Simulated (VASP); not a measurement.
Wanted: the native input for a VASP 6.6.1 run.

| Quantity | Value |
| --- | --- |
| Task | single point |
| Functional | PBE |
| Dispersion | D3(BJ) |
| Potentials or basis | VASP PAW PBE potentials, release 64 (Pt, Se, S) |
| Cutoff | 520 eV |
| k mesh | 12 × 12 × 8 |
| Occupations | gaussian, width 0.02 eV |
| Spin | no spin polarisation |
| Dipole correction | no |
| Further INCAR settings | ALGO = Fast; EDIFF = 1e-06; NBANDS = 18 |

The structure of PtSeS lies in POSCAR:

```
PtSeS
1.0
    3.6778655517      0.0000000000      0.0000000000
   -1.8389327758      3.1851249994      0.0000000000
    0.0000000000      0.0000000000      4.7134689887
Pt Se S
1 1 1
Direct
    0.3333333333      0.6666666667      0.0092529574
    0.0000000000      0.0000000000      0.7310386472
    0.6666666667      0.3333333333      0.2597083954
```

The cell comes from a database or a generator and needn't be the stable form of this composition.

The input as run:

INCAR

```
SYSTEM = PtSeS
PREC = Accurate ; ENCUT = 520
EDIFF = 1E-6 ; ISMEAR = 0
SIGMA = 0.02 ; LREAL = .FALSE.
LASPH = .TRUE. ; NELM = 100
ALGO = Fast ; ISIF = 2
LWAVE = .FALSE. ; LCHARG = .FALSE.
GGA = PE ; IVDW = 12
NBANDS = 18
```

KPOINTS

```
regular mesh
0
G
  12 12 8
  0 0 0
```

Potentials or basis: VASP PAW PBE potentials, release 64 (Pt, Se, S).

Run with:

```console
$ cat potpaw_PBE.64/Pt/POTCAR potpaw_PBE.64/Se/POTCAR potpaw_PBE.64/S/POTCAR > POTCAR
$ mpirun -np 1 vasp_std > vasp.out
```

It gave:

```
Pressure                   : -0.2 GPa
Largest force              : 0.026 eV/Å
Band gap on the k mesh     : none (metal or under the smearing width)
Dispersion energy per atom : -0.475 eV
```

Caveat: pairwise dispersion overbinds metals, which lowers pressure and volume.

Run time: 45 s on 1 thread of Intel(R) Xeon(R) 6975P-C (Granite Rapids) (shared host), peak memory 0.29 GiB.
